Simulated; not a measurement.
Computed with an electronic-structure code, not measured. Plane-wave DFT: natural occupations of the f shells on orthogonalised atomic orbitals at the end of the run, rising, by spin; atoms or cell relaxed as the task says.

```
cell
1.0
     6.3319   -6.3319   -6.3319
    -6.3319   -6.3319    6.3319
    -6.3319    6.3319   -6.3319
Tb Ba S
1 15 16
Direct
  0.2505 0.2496 0.5005
  0.2499 0.4979 0.2518
  0.2500 0.7495 0.0003
  0.0015 0.2495 0.7487
  0.2500 0.0010 0.7487
  0.0015 0.4980 0.5003
  0.0015 0.7525 0.2518
  0.7500 0.2495 0.0003
  0.0015 0.0010 0.0033
  0.7469 0.4979 0.7488
  0.7500 0.7495 0.5003
  0.4984 0.2494 0.2517
  0.7531 0.0010 0.2518
  0.4985 0.4980 0.9972
  0.4984 0.7464 0.7488
  0.4985 0.0010 0.5003
  0.2496 0.4814 0.7325
  0.2500 0.7495 0.5003
  0.2502 0.0164 0.2684
  0.0000 0.4995 0.0003
  0.2500 0.2495 0.0003
  0.0000 0.7495 0.7502
  0.0184 0.0161 0.4994
  0.7500 0.4995 0.2503
  0.0194 0.2495 0.2697
  0.7500 0.7495 0.0003
  0.7500 0.9994 0.7502
  0.4806 0.4795 0.5018
  0.7500 0.2495 0.5003
  0.5000 0.7494 0.2503
  0.5000 0.9994 0.0003
  0.4805 0.2480 0.7323
```

Starting moments (μB): Tb 6; others 0.

cell charge: 1 e
spin: collinear
scf start: searched state
lower state search: off
functional: PBEsol
wave cutoff: 420 eV
k mesh: 2, 2, 2
k shift: 0.5, 0.5, 0.5 mesh steps
gaussian smearing: 0.02 eV
task: relax atoms

Q: How are the f shells occupied at the end?

A: 

```json
{"shell atom": "1", "shell element": "Tb", "shell spin": "up", "shell occupation 1 (e)": "1", "shell occupation 2 (e)": "1", "shell occupation 3 (e)": "1", "shell occupation 4 (e)": "1", "shell occupation 5 (e)": "1", "shell occupation 6 (e)": "1", "shell occupation 7 (e)": "1"}
{"shell atom": "1", "shell element": "Tb", "shell spin": "down", "shell occupation 1 (e)": "0.02", "shell occupation 2 (e)": "0.02", "shell occupation 3 (e)": "0.02", "shell occupation 4 (e)": "0.06", "shell occupation 5 (e)": "0.06", "shell occupation 6 (e)": "0.06", "shell occupation 7 (e)": "1"}
```

Caveats: 4f shell without a U, which puts 4f levels too near the Fermi level; occupations loosely converged; open f or d shells may hold a state above the lowest; the supercell is small; a known weakness of the program can leave open 4f or 5f shells on a higher state.

Run times: 5 timed runs behind this took 0.59 to 71 s of wall time each (median 1.9 s), on 8 threads of Intel Xeon 6975P-C (Granite Rapids). For example: PBEsol cell relaxation (2 atoms), 1.2 s; PBEsol single point (32 atoms), 1.9 s; PBEsol phonon run, 3 s; PBEsol relaxation (32 atoms), 71 s. Launch command: `dft run input.yaml --threads 8 --pin off --max-ram 14336MiB --backend cpu --events-out ev --progress --plain --runs-dir out`. This isn't a like-for-like benchmark. The hosts were shared with other jobs. The program was a development build.
